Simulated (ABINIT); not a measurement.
# NbB2 (P6/mmm) in ABINIT: notebook

The runs below take NbB2 through equation of state, band structure, with LDA, LDA-PZ, SOGGA, BLYP.

Everything below comes from runs of ABINIT 10.8.3 (patched build). Logs are shortened: lines on timing, memory, paths and dates and some standing lists are left out, and cuts for length are marked. The log counts tension as positive stress, the text compression.

### 1 Starting point

It takes space group P6/mmm (No. 191, hexagonal). Conventional cell: a = 3.086 Å, b = 3.086 Å, c = 3.306 Å, α = 90.00°, β = 90.00°, γ = 120.00°. Nb (site symmetry 6/mmm) has 12 B at 2.43 Å as nearest neighbours. Around B (site symmetry -6m2) lie 3 B at 1.78 Å.

### 2 Equation of state, LDA

Input file run.abi:

```
# Datasets: one volume each
ndtset 7
getwfk -1
scalecart1 3*0.9795861087
scalecart2 3*0.9864848297
scalecart3 3*0.9932883884
scalecart4 3*1.0000000000
scalecart5 3*1.0066227096
scalecart6 3*1.0131594038
scalecart7 3*1.0196128224

# Pseudopotentials
pp_dirpath "./"
pseudos "Nb.LDA_PW-JTH.xml, B.LDA_PW-JTH.xml"

# Structure
acell 3*1.0
rprim
     5.8316948206     0.0000000000     0.0000000000
    -2.9158474103     5.0503958618     0.0000000000
     0.0000000000     0.0000000000     6.2474345680
ntypat 2
znucl 41 5
natom 3
typat 1 2 2
xred
     0.0000000000     0.0000000000     0.0000000000
     0.6666666667     0.3333333333     0.5000000000
     0.3333333333     0.6666666667     0.5000000000

# Plane-wave basis
ecut 15.0
pawecutdg 30.0
pawovlp 30

# k points
kptopt 1
ngkpt 10 10 8
nshiftk 1
shiftk 0.0 0.0 0.0

# Exchange and correlation
ixc 7

# Bands and occupations
nband 14
occopt 3
tsmear 0.05 eV

# SCF cycle
nstep 100
tolvrs 1.0e-9

# Output
iomode 3
prtwf 1
prtden 0
prteig 0
prtebands 0
enunit 2
```

Potentials or basis: JTH PAW LDA v2.0.

On the command line:

```bash
> abinit run.abi > log 2>&1
```

run.abo:

```text
.Version 10.8.3 of ABINIT
 DATASET    1 : space group P6/m m m (#191); Bravais hP (primitive hexag.)
================================================================================
 Values of the parameters that define the memory need for DATASET  1.
     intxc =       0    ionmov =       0      iscf =      17    lmnmax =      18
     lnmax =       6     mgfft =      24  mpssoang =       3    mqgrid =    3001
     natom =       3  nloc_mem =       2    nspden =       1   nspinor =       1
    nsppol =       1      nsym =      24    n1xccc =       1    ntypat =       2
    occopt =       3   xclevel =       1
       mpw =         494          nfft =        9600          nkpt =          70
 PAW method is used; the additional fine FFT grid is defined by:
   mgfftf=        32    nfftf =     28800
================================================================================
================================================================================
[... 71 lines left out ...]
 DATASET    7 : space group P6/m m m (#191); Bravais hP (primitive hexag.)
================================================================================
 Values of the parameters that define the memory need for DATASET  7.
     intxc =       0    ionmov =       0      iscf =      17    lmnmax =      18
     lnmax =       6     mgfft =      24  mpssoang =       3    mqgrid =    3001
     natom =       3  nloc_mem =       2    nspden =       1   nspinor =       1
    nsppol =       1      nsym =      24    n1xccc =       1    ntypat =       2
    occopt =       3   xclevel =       1
       mpw =         551          nfft =       13824          nkpt =          70
 PAW method is used; the additional fine FFT grid is defined by:
   mgfftf=        32    nfftf =     28800
================================================================================
================================================================================

--------------------------------------------------------------------------------
------------- Echo of variables that govern the present computation ------------
--------------------------------------------------------------------------------
 -outvars: echo values of preprocessed input variables --------
            acell      1.0000000000E+00  1.0000000000E+00  1.0000000000E+00 Bohr
              amu      9.29063800E+01  1.08110000E+01
             ecut      1.50000000E+01 Hartree
           enunit           2
           getwfk          -1
                       outvar_i_n : Printing only first  50 k-points.
              ixc           7
           jdtset        1    2    3    4    5    6    7
                       outvar_i_n : Printing only first  50 k-points.
         kptrlatt       10    0    0      0   10    0      0    0    8
          kptrlen1     4.89592009E+01
          kptrlen2     4.93039954E+01
          kptrlen3     4.96440337E+01
          kptrlen4     4.99794765E+01
          kptrlen5     5.03104761E+01
          kptrlen6     5.06371767E+01
          kptrlen7     5.09597151E+01
            natom           3
            nband          14
           ndtset           7
            ngfft1         20      20      24
            ngfft2         24      24      24
            ngfft3         24      24      24
            ngfft4         24      24      24
            ngfft5         24      24      24
            ngfft6         24      24      24
            ngfft7         24      24      24
          ngfftdg          30      30      32
             nkpt          70
            nstep         100
             nsym          24
           ntypat           2
                       prtocc : prtvol=0, do not print more k-points.
           occopt           3
        pawecutdg      3.00000000E+01 Hartree
          pawovlp      3.0000000000E+01
           prtden           0
        prtebands           0
           prteig           0
            rprim1     5.7126472364E+00  0.0000000000E+00  0.0000000000E+00
                      -2.8563236182E+00  4.9472976297E+00  0.0000000000E+00
                       0.0000000000E+00  0.0000000000E+00  6.1199001178E+00
            rprim2     5.7528784720E+00  0.0000000000E+00  0.0000000000E+00
                      -2.8764392360E+00  4.9821389016E+00  0.0000000000E+00
                       0.0000000000E+00  0.0000000000E+00  6.1629994259E+00
            rprim3     5.7925547500E+00  0.0000000000E+00  0.0000000000E+00
[... 18 lines left out ...]
           useylm           1
                       outvars : Printing only first  50 k-points.
           xangst1     0.0000000000E+00  0.0000000000E+00  0.0000000000E+00
                       1.5115013647E+00  8.7266571980E-01  1.6192558366E+00
                       1.2875568504E-16  1.7453314396E+00  1.6192558366E+00
           xangst2     0.0000000000E+00  0.0000000000E+00  0.0000000000E+00
                       1.5221460912E+00  8.7881145551E-01  1.6306594224E+00
                       3.6521748351E-17  1.7576229110E+00  1.6306594224E+00
           xangst3     0.0000000000E+00  0.0000000000E+00  0.0000000000E+00
                       1.5326439823E+00  8.8487241574E-01  1.6419057049E+00
                       3.3802248264E-17  1.7697448315E+00  1.6419057049E+00
           xangst4     0.0000000000E+00  0.0000000000E+00  0.0000000000E+00
                       1.5429999990E+00  8.9085146476E-01  1.6529999989E+00
                       3.1119501024E-17  1.7817029295E+00  1.6529999989E+00
           xangst5     0.0000000000E+00  0.0000000000E+00  0.0000000000E+00
                       1.5532188399E+00  8.9675131531E-01  1.6639473378E+00
                       1.2258025818E-16  1.7935026306E+00  1.6639473378E+00
           xangst6     0.0000000000E+00  0.0000000000E+00  0.0000000000E+00
                       1.5633049590E+00  9.0257453891E-01  1.6747524933E+00
[... 10 lines left out ...]
            xcart3     0.0000000000E+00  0.0000000000E+00  0.0000000000E+00
                       2.8962773750E+00  1.6721665221E+00  3.1027521068E+00
                       6.3876991660E-17  3.3443330442E+00  3.1027521068E+00
            xcart4     0.0000000000E+00  0.0000000000E+00  0.0000000000E+00
                       2.9158474103E+00  1.6834652873E+00  3.1237172840E+00
                       5.8807334110E-17  3.3669305745E+00  3.1237172840E+00
            xcart5     0.0000000000E+00  0.0000000000E+00  0.0000000000E+00
                       2.9351582209E+00  1.6946143890E+00  3.1444047564E+00
                       2.3164311640E-16  3.3892287780E+00  3.1444047564E+00
            xcart6     0.0000000000E+00  0.0000000000E+00  0.0000000000E+00
                       2.9542182238E+00  1.7056186868E+00  3.1648235411E+00
                       4.8867296634E-17  3.4112373735E+00  3.1648235411E+00
            xcart7     0.0000000000E+00  0.0000000000E+00  0.0000000000E+00
                       2.9730354077E+00  1.7164827930E+00  3.1849821963E+00
                       3.7406590304E-16  3.4329655859E+00  3.1849821963E+00
             xred      0.0000000000E+00  0.0000000000E+00  0.0000000000E+00
                       6.6666666667E-01  3.3333333333E-01  5.0000000000E-01
                       3.3333333333E-01  6.6666666667E-01  5.0000000000E-01
            znucl       41.00000    5.00000

================================================================================

 chkinp: Checking input parameters for consistency, jdtset=   1.

 chkinp: Checking input parameters for consistency, jdtset=   2.
[... 40 lines left out ...]
 getcut: wavevector=  0.0000  0.0000  0.0000  ngfft=  30  30  32
         ecut(hartree)=     30.000   => boxcut(ratio)=   2.12070

--- Pseudopotential description ------------------------------------------------
- pspini: atom type   1  psp file is ./Nb.LDA_PW-JTH.xml
 Pseudopotential format is: paw10
 basis_size (lnmax)=  6 (lmn_size= 18), orbitals=   0   0   1   1   2   2
 Spheres core radius: rc_sph= 2.22094190
 Shapefunction is BESSEL type: shapef(r,l)=aa(1,l)*jl(q(1,l)*r)+aa(2,l)*jl(q(2,l)*r)
 Radius for shape functions =  1.90969629
 Compensation charge density is not taken into account in XC energy/potential

- pspini: atom type   2  psp file is ./B.LDA_PW-JTH.xml
 Pseudopotential format is: paw10
 basis_size (lnmax)=  4 (lmn_size=  8), orbitals=   0   0   1   1
 Spheres core radius: rc_sph= 1.70616958
 Shapefunction is SIN type: shapef(r)=[sin(pi*r/rshp)/(pi*r/rshp)]**2
 Radius for shape functions =  1.40269776
 Compensation charge density is not taken into account in XC energy/potential

   4.47032233E+02                                ecore*ucvol(ha*bohr**3)
--------------------------------------------------------------------------------

================================================================================

--- !BeginCycle
iteration_state: {dtset: 1, }
solver: {iscf: 17, nstep: 100, nline: 4, wfoptalg: 10, }
tolerances: {tolvrs: 1.00E-09, }
...
[... 1356 lines left out ...]
-Cartesian components of stress tensor (GPa)         [Pressure= -2.1175E+01 GPa]
- sigma(1 1)=  2.14198753E+01  sigma(3 2)=  0.00000000E+00
- sigma(2 2)=  2.14198753E+01  sigma(3 1)=  0.00000000E+00
- sigma(3 3)=  2.06851004E+01  sigma(2 1)=  0.00000000E+00

== END DATASET(S) ==============================================================
================================================================================

 -outvars: echo values of variables after computation  --------
            acell      1.0000000000E+00  1.0000000000E+00  1.0000000000E+00 Bohr
           etotal1    -6.3563150988E+01
           etotal2    -6.3564622683E+01
           etotal3    -6.3565204119E+01
           etotal4    -6.3564958401E+01
           etotal5    -6.3563982315E+01
           etotal6    -6.3562333792E+01
           etotal7    -6.3560087291E+01
            fcart1     9.8197513623E-31 -1.7008308277E-30 -0.0000000000E+00
                       9.8197513623E-31  5.1024924831E-30 -0.0000000000E+00
                      -1.9639502725E-30 -3.4016616554E-30 -0.0000000000E+00
            fcart2    -0.0000000000E+00 -0.0000000000E+00 -0.0000000000E+00
                      -2.9253238577E-30  5.0668095502E-30 -0.0000000000E+00
                       2.9253238577E-30 -5.0668095502E-30 -0.0000000000E+00
            fcart3    -0.0000000000E+00 -0.0000000000E+00 -0.0000000000E+00
                      -0.0000000000E+00 -0.0000000000E+00 -0.0000000000E+00
                      -0.0000000000E+00 -0.0000000000E+00 -0.0000000000E+00
            fcart4    -9.6192920254E-31 -5.5537008402E-31 -0.0000000000E+00
[... 52 lines left out ...]
           xangst3     0.0000000000E+00  0.0000000000E+00  0.0000000000E+00
                       1.5326439823E+00  8.8487241574E-01  1.6419057049E+00
                       3.3802248264E-17  1.7697448315E+00  1.6419057049E+00
           xangst4     0.0000000000E+00  0.0000000000E+00  0.0000000000E+00
                       1.5429999990E+00  8.9085146476E-01  1.6529999989E+00
                       3.1119501024E-17  1.7817029295E+00  1.6529999989E+00
           xangst5     0.0000000000E+00  0.0000000000E+00  0.0000000000E+00
                       1.5532188399E+00  8.9675131531E-01  1.6639473378E+00
                       1.2258025818E-16  1.7935026306E+00  1.6639473378E+00
           xangst6     0.0000000000E+00  0.0000000000E+00  0.0000000000E+00
                       1.5633049590E+00  9.0257453891E-01  1.6747524933E+00
                       2.5859459719E-17  1.8051490778E+00  1.6747524933E+00
           xangst7     0.0000000000E+00  0.0000000000E+00  0.0000000000E+00
                       1.5732625839E+00  9.0832357633E-01  1.6854199943E+00
                       1.9794715113E-16  1.8166471527E+00  1.6854199943E+00
             xred      0.0000000000E+00  0.0000000000E+00  0.0000000000E+00
                       6.6666666667E-01  3.3333333333E-01  5.0000000000E-01
                       3.3333333333E-01  6.6666666667E-01  5.0000000000E-01
 Calculation completed.
```

Wall time 74 s (1 thread of Arm Neoverse V2, shared host); peak memory 0.11 GiB.

Results:

- Equilibrium volume: 8.94 Å³/atom
- Bulk modulus at fixed shape and positions: 314 GPa
- Pressure derivative of the bulk modulus: 3.9

Energy against volume, from the lowest point:
| volume (Å³/atom) | energy (meV/atom) |
| --- | --- |
| 8.543 | 18.62 |
| 8.725 | 5.27 |
| 8.907 | 0.00 |
| 9.089 | 2.23 |
| 9.271 | 11.08 |
| 9.452 | 26.04 |
| 9.634 | 46.41 |

Caveat: the cutoff is too short for stress, so the log's stress isn't used; pressures at fixed basis lie under the slope of the energies; the cell was scaled at fixed shape and fractional positions, which overstates the stiffness of a crystal with free parameters, most of all of layers and chains; the atomic spheres overlap.

### 3 Band structure, LDA-PZ

Input file run.abi:

```
# Datasets: ground state, then fixed potential
ndtset 2

# Pseudopotentials
pp_dirpath "./"
pseudos "Nb.LDA_PW-JTH.xml, B.LDA_PW-JTH.xml"

# Structure
acell 3.086 3.086 3.306 Angstrom
rprim
     1.0000000000     0.0000000000     0.0000000000
    -0.5000000000     0.8660254038     0.0000000000
     0.0000000000     0.0000000000     1.0000000000
ntypat 2
znucl 41 5
natom 3
typat 1 2 2
xred
     0.0000000000     0.0000000000     0.0000000000
     0.6666666667     0.3333333333     0.5000000000
     0.3333333333     0.6666666667     0.5000000000

# Plane-wave basis
ecut 408.170794 eV
pawecutdg 30.0

# Exchange and correlation
ixc 2

# Bands and occupations
occopt 3
tsmear 0.00183747

# SCF cycle
nstep 100

# Output
iomode 3
prtwf 0
prteig 0
prtebands 0
enunit 1
prtden1 1

# Dataset 1
kptopt1 1
ngkpt1 10 10 8
nshiftk1 1
shiftk1 0.0 0.0 0.0
nband1 14
tolvrs1 1.0e-9

# Dataset 2: bands along G-M-K-G-A-L-H-A
iscf2 -2
getden2 1
nband2 18
nbdbuf2 2
tolwfr2 1.0e-12
kptopt2 -7
ndivsm2 8
prteig2 1
prtvol2 -3
kptbounds2
     0.0000000000     0.0000000000     0.0000000000
     0.5000000000     0.0000000000     0.0000000000
     0.3333333333     0.3333333333     0.0000000000
     0.0000000000     0.0000000000     0.0000000000
     0.0000000000     0.0000000000     0.5000000000
     0.5000000000     0.0000000000     0.5000000000
     0.3333333333     0.3333333333     0.5000000000
     0.0000000000     0.0000000000     0.5000000000
```

Potentials or basis: JTH PAW LDA v2.0.

On the command line:

```bash
> abinit run.abi > log 2>&1
```

It took 23 s on 1 thread of Arm Neoverse V2, shared host; peak memory 0.1 GiB.

It converged, with:

- Free energy: -1729.6687 eV
- Band gap on the k mesh: none (metal or under the smearing width)

Levels at the corners of the path, in eV from the Fermi level:
| point | band 7 | band 8 | band 9 | band 10 | band 11 | band 12 |
| --- | --- | --- | --- | --- | --- | --- |
| Γ | -4.31 | -4.31 | -3.12 | 1.31 | 1.31 | 3.17 |
| M | -5.24 | -4.47 | -4.22 | 0.37 | 1.76 | 2.66 |
| K | -8.51 | -3.79 | -3.79 | 0.07 | 0.07 | 1.13 |
| Γ | -4.31 | -4.31 | -3.12 | 1.31 | 1.31 | 3.17 |
| A | -1.95 | -1.95 | -1.73 | -1.73 | -1.15 | -1.15 |
| L | -6.26 | -5.82 | -3.33 | 2.19 | 3.04 | 3.74 |
| H | -6.15 | -4.28 | -4.28 | 2.27 | 4.77 | 4.77 |
| A | -1.95 | -1.95 | -1.73 | -1.73 | -1.15 | -1.15 |

Caveat: the cutoff is too short for stress, so the log's stress isn't used; the atomic spheres overlap.

(Continued in part 2 of 2.)
